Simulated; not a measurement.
**Telling polymorphs of RbPH₂O₄ apart by H-2**

Method: Kohn–Sham DFT, PBE, plane waves and PAW, scalar-relativistic, 420 eV cutoff. Q(H-2) = 2.858 mb, I = 1. The cells come from the Materials Project (computed, not necessarily observed phases), with the atoms as given. Forces reach 0.2 eV/Å in them. Spin–orbit coupling is left out.

Question: Rank the structures by their largest H-2 |C_Q|, smallest first.
A.
RbPH2O4
Space group P2_1/m (No. 11); a = 4.9017, b = 6.2169, c = 7.5463 Å, β = 108.14°.

```
site  Wyckoff  site symmetry       x       y       z
  Rb       2e              m  0.7908  0.7500  0.7428
  H3       2e              m  0.8213  0.2500  0.6188
  H5       2b             -1  0.5000  0.0000  0.0000
   P       2e              m  0.2963  0.2500  0.7525
  O9       2e              m  0.0053  0.2500  0.5829
 O11       2e              m  0.5377  0.2500  0.6662
 O13       4f              1  0.2907  0.0448  0.8703
```
B.
RbPH2O4
Space group I-42d (No. 122); a = 7.6300, c = 7.4806 Å.

```csv
site,Wyckoff,site symmetry,x,y,z
Rb,4b,-4..,0.0000,0.0000,0.5000
H,8d,.2.,0.3651,0.2500,0.6250
P,4a,-4..,0.0000,0.0000,0.0000
O,16e,1,0.8594,0.9082,0.1181
```
C.
RbPH2O4
Space group P2_1/c (No. 14); a = 8.3610, b = 6.5338, c = 9.4238 Å, β = 112.56°.

```csv
site,Wyckoff,site symmetry,x,y,z
Rb,4e,1,0.7428,0.2370,0.2209
H5,4e,1,0.9386,0.9226,0.0376
H9,4e,1,0.6157,0.7836,0.1603
P,4e,1,0.2680,0.2911,0.0137
O17,4e,1,0.5808,0.7526,0.0453
O21,4e,1,0.8765,0.9182,0.5955
O25,4e,1,0.6411,0.6423,0.8204
O29,4e,1,0.8140,0.5580,0.4856
```

Answer: B (0.036 MHz), A (0.163 MHz), C (0.285 MHz).

Timing: 3 timed runs behind this (inputs of 16 to 32 atoms) needed 13 s to 2 min of wall time each, on one thread of Arm Neoverse V1 or Intel Xeon 6975P-C (Granite Rapids). Launch command: `dft run input.yaml --threads 1 --pin off --max-ram 2560MiB --backend cpu --events-out ev --progress --plain --runs-dir out`. The hosts were shared with other jobs. The program was a development build.
